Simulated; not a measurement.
# ZnPt: the effect of target pressure

ZnPt:

```
Pt Zn
1.0
     2.86400    0.00000    0.00000
     0.00000    2.86400    0.00000
     0.00000    0.00000    3.51000
Pt Zn
1 1
Direct
  0.00000 0.00000 0.00000
  0.50000 0.50000 0.50000
```

Alike in all runs:

```yaml
Program: an electronic-structure code
Task: relaxation of cell and atoms
Functional: PBEsol
Potentials_or_basis: built-in PAW
Cutoff: "420 eV (not typed: the program's choice for these potentials)"
k_mesh: 9 × 9 × 8
Occupations: fermi-dirac, width 0.05 eV
Spin: no spin polarisation
```

Each run relaxes the cell or the atoms first.

```tsv
target pressure	relaxed volume (Å³/atom)
0 GPa	13.95
2 GPa	13.82
5 GPa	13.63
10 GPa	13.35
20 GPa	?
30 GPa	12.48
```

Problem. What does the run with target pressure 20 GPa give?

Solution. Relaxed volume 12.88 Å³/atom.

Worked out: In Murnaghan's law V^(-B') rises as a straight line in P. The other rows fit best with B' = 4.8, V0 = 13.95 Å³/atom and B0 = 204 GPa, which gives 12.87 Å³/atom at 20 GPa, against the run's 12.88.

Caveats: the plane-wave basis is chosen anew once the cell has moved, so the energies of steps on either side of that aren't comparable; the PAW data sets come from PBE, with cores solved anew for the run's functional, which leaves a small shift of forces and pressure.

Timing: 6 timed runs behind this (PBEsol cell relaxation; inputs of 2 atoms) needed 7 to 9.8 s of wall time each (median 7.3 s), on 2 threads of Arm Neoverse V2. Launch command: `dft run input.yaml --threads 2 --pin off --max-ram 5632MiB --backend cpu --events-out ev --progress --plain --runs-dir out`. The hosts were shared, and the program was a development build.
